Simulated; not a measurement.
# Settings and field gradients in CaF2 with a Ca vacancy

Cell: a supercell of CaF2 (space group Pnma) built from a Materials Project structure (computed, not necessarily an observed phase), with all atoms left at the host's positions.

Space group Cm (No. 8); a = 18.3346, b = 7.1272, c = 11.8582 Å, β = 130.30°.

```
site  Wyckoff  site symmetry       x       y       z
 Ca1       2a              m  0.3191  0.5000  0.0686
 Ca2       2a              m  0.3191  0.5000  0.5686
 Ca3       2a              m  0.3191  0.0000  0.0686
 Ca4       4b              1  0.4309  0.2500  0.4314
 Ca5       4b              1  0.9309  0.2500  0.9314
 Ca8       2a              m  0.6809  0.5000  0.6805
 Ca9       2a              m  0.6809  0.0000  0.1805
Ca10       2a              m  0.6809  0.0000  0.6805
Ca11       2a              m  0.1809  0.0000  0.1805
Ca12       4b              1  0.5691  0.2500  0.3195
Ca13       4b              1  0.5691  0.7500  0.8195
 F16       2a              m  0.4579  0.5000  0.3222
 F17       2a              m  0.9579  0.5000  0.8222
 F18       2a              m  0.4579  0.0000  0.3222
 F19       2a              m  0.4579  0.5000  0.8222
 F20       4b              1  0.7921  0.2500  0.6778
 F21       4b              1  0.2921  0.2500  0.1778
 F24       2a              m  0.5421  0.5000  0.6564
 F25       2a              m  0.5421  0.0000  0.1564
 F26       2a              m  0.0421  0.5000  0.6564
 F27       2a              m  0.5421  0.5000  0.1564
 F28       4b              1  0.7079  0.2500  0.3436
 F29       4b              1  0.7079  0.7500  0.8436
 F32       4b              1  0.5882  0.2500  0.5350
 F33       4b              1  0.0882  0.2500  0.0350
 F36       2a              m  0.6618  0.5000  0.4650
 F37       2a              m  0.1618  0.5000  0.9650
 F38       2a              m  0.6618  0.0000  0.4650
 F39       2a              m  0.6618  0.5000  0.9650
 F40       4b              1  0.4118  0.2500  0.1085
 F41       4b              1  0.9118  0.2500  0.6085
 F44       2a              m  0.8382  0.5000  0.8915
 F45       2a              m  0.3382  0.5000  0.3915
 F46       2a              m  0.8382  0.0000  0.8915
 F47       2a              m  0.8382  0.5000  0.3915
```

One atom of each set is listed; the run and its k-mesh use a cell of 47 atoms with edges of 9.84, 9.84, 9.84 Å.

Reference run. All values are calculated (DFT, PBE, plane waves and PAW, scalar-relativistic, 420 eV cutoff, Γ-centred 3×3×3 k-points, Fermi–Dirac smearing 0.01 eV, cell charge -2), not measured.

It gives V_zz (10²¹ V/m²) F17 -4.73 (η 0.00), Ca2 2.57 (η 0.02), among others. Each of these runs changes the input as listed (caps on SCF iterations aside):

A. hamiltonian.xc: pbe → pbesol
B. total_charge: -2 → -4

Problem. How does each run end, and how far do the gradients move?

Solution. 

```json
{"run": "A", "F17 V_zz (η)": "-4.79 (0.00)", "Ca2 V_zz (η)": "2.53 (0.01)", "largest change of a gradient tensor, all atoms": "0.06", "note": "converged"}
{"run": "B", "F17 V_zz (η)": "-4.56 (0.06)", "Ca2 V_zz (η)": "2.49 (0.07)", "largest change of a gradient tensor, all atoms": "0.56", "note": "converged; cell charge -4 on a uniform background; no gap left"}
```

Run B moves them most, on Ca3 (V_zz from -1.78 to 1.72); against its own size the tensor moves most on Ca10 among sites above 0.3 (by 0.48, V_zz from -1.32 to -1.34). Run B holds a charge that the system can't hold, so its numbers aren't properties of the crystal.

On the reference run: The defect repeats with the cell of 47 atoms, so it feels its images: sites between two images don't show the values beside a lone defect, and zeros or small values of η there can come from the images' arrangement. Ca and F carry a gradient in the pure host already, so the values there aren't the defect's effect alone. A uniform background compensates the cell's charge. The neighbours have not yet relaxed around the defect (largest force 1.7 eV/Å), so a real crystal will differ.

Cost: 3 timed runs behind this (inputs of 47 atoms) needed 1.7 to 1.8 min of wall time each, on 4 threads of Arm Neoverse V1. Launch command: `dft run input.yaml --threads 4 --pin off --max-ram 8192MiB --backend cpu --events-out ev --progress --plain --runs-dir out`. The machines were shared, and the program was a development build.
